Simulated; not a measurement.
## CaSe: relaxation of cell and atoms with PBE

The system is CaSe.

```
CELL_PARAMETERS angstrom
0.00000 2.95600 2.95600
2.95600 0.00000 2.95600
2.95600 2.95600 0.00000
ATOMIC_POSITIONS crystal
Se 0.50000 0.50000 0.50000
Ca 0.00000 0.00000 0.00000
```

```json
{"Program": "unnamed code", "Task": "relaxation of cell and atoms", "Functional": "PBE", "Potentials or basis": "all-electron LAPW, scalar-relativistic", "Basis error allowed": "0.001 eV/atom", "k mesh": "8 × 8 × 8", "Occupations": "fermi-dirac, width 0.05 eV", "Spin": "no spin polarisation", "Target pressure": "30 GPa"}
```

The relaxed volume is 19.12 Å³/atom. The relaxed cell is a = 3.782 Å, b = 3.782 Å, c = 3.782 Å, α = 60.00°, β = 60.00°, γ = 60.00° and the space group after relaxing (to 0.05 Å) is Fm-3m (No. 225). The energy change on relaxing (the enthalpy is what falls) is +518.3 meV/atom. The ionic steps are 6 and the pressure after relaxing is 30.0 GPa. The band gap on the k mesh is 0.97 eV.

The path:
| step | energy change (eV) | largest force (eV/Å) | volume (Å³) |
| --- | --- | --- | --- |
| 1 | 0.0000 | 0.0000 | 51.66 |
| 2 | 0.2633 | 0.0000 | 44.47 |
| 3 | 1.0887 | 0.0000 | 37.97 |
| 4 | 1.0276 | 0.0000 | 38.30 |
| 5 | 1.0365 | 0.0000 | 38.25 |
| 6 | 1.0366 | 0.0000 | 38.25 |

Final structure:
```
Se Ca
1.0
     0.00000    2.67418    2.67418
     2.67418    0.00000    2.67418
     2.67418    2.67418    0.00000
Se Ca
1 1
Direct
  0.50000 0.50000 0.50000
  0.00000 0.00000 0.00000
```

It took 16 s on 1 thread of Arm Neoverse V2, on a shared host, peak memory 0.27 GiB.

Caveat: the volume moved by over 15 %. A k mesh can miss the band edges.
